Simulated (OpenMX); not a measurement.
TlBr, 2 atoms in the cell. Symmetry: P4/mmm, No. 123, tetragonal system. The conventional cell has a = 3.980 Å, b = 3.980 Å, c = 4.020 Å, α = 90.00°, β = 90.00°, γ = 90.00°. Tl (site symmetry 4/mmm) is surrounded by 8 Br at 3.46 Å. Around Br (site symmetry 4/mmm) lie 8 Tl at 3.46 Å.  The cell isn't the ideal one: strain xx of 0.01 (engineering), atoms clamped.

| Item | Value |
| --- | --- |
| Program | OpenMX 3.8.5 |
| Task | single point |
| Functional | LDA |
| Potentials or basis | OpenMX 2013 LDA set, Tl8.0-s3p2d2f1, Br7.0-s3p2d2, fixed grid of 54 × 54 × 54 points |
| k mesh | 7 × 7 × 7 |
| Occupations | fermi-dirac, width 0.05 eV |
| Spin | no spin polarisation |
| Mixing scheme | rmm-diisk |
| SCF threshold | 1e-08 Ha |
| Solver | band |
| Max SCF cycles | 100 |

Potentials or basis: OpenMX 2013 LDA set, Tl8.0-s3p2d2f1, Br7.0-s3p2d2, fixed grid of 54 × 54 × 54 points.

Launch:

```bash
$ openmx TlBr.dat -nt 1 > TlBr.std
```

Hardware: 1 thread of Arm Neoverse V2 (shared host).

**Question.** How long does it take, and how much memory?

**Answer.** Run time: 90 s on 1 thread of Arm Neoverse V2, on a shared host, peak memory 1.5 GiB. Counts: k points 172, basis 45, scf iterations 15.
